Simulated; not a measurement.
**Is this structure of LuH$_{2}$ stable?**

Atoms and cell were relaxed at zero pressure (2.2 % in volume from the start). The relaxed cell:

```
Lu H
1.0
     0.00000    2.50993    2.50993
     2.50993    0.00000    2.50993
     2.50993    2.50993    0.00000
Lu H
1 2
Direct
  0.00000 0.00000 0.00000
  0.25000 0.25000 0.25000
  0.75000 0.75000 0.75000
```

Space group Fm-3m (No. 225); conventional cell a = 5.020 Å, b = 5.020 Å, c = 5.020 Å, α = 90.00°, β = 90.00°, γ = 90.00°.

All energies were calculated with an electronic-structure code (PBE; 420 eV; 12×12×12 Γ-centred mesh; fermi-dirac occupations of width 0.100 eV). Spin: none; no U, no spin-orbit coupling.

Task: Where does it lie against the elements?

Result: -0.658 eV an atom at 0 K against the elements' lowest computed crystals and the free molecules of gases, with no empirical correction.

Task: Does it lie on the convex hull?

Result: Among the phases that we computed and relaxed alike, the lowest mixture with other formulas is 11 % Lu + 89 % LuH3 (shares of atoms). The cell lies 147 meV an atom below it, so this formula doesn't split. No lower structure of the same formula is in the table beyond the error of 20 meV, so it is stable at this level.

The start was: a database entry at a slightly scaled volume.

Caveats: an odd electron count without spin, so a state with a moment may lie lower; differences under 20 meV an atom lie within the error of meshes and cutoff; the relaxation keeps the start's symmetry, so a distorted cell may lie lower; zero-point energy is left out, some tens of meV an atom in hydrides, and rivals outside our set may lie lower.

Cost: the run behind this (3 atoms in its input) took 11 s on 2 threads (processor not recorded). The command was `dft run input.yaml --threads 2 --pin off --max-ram 2560MiB --backend cpu --events-out ev --progress --plain --runs-dir out`. The program was a development build.
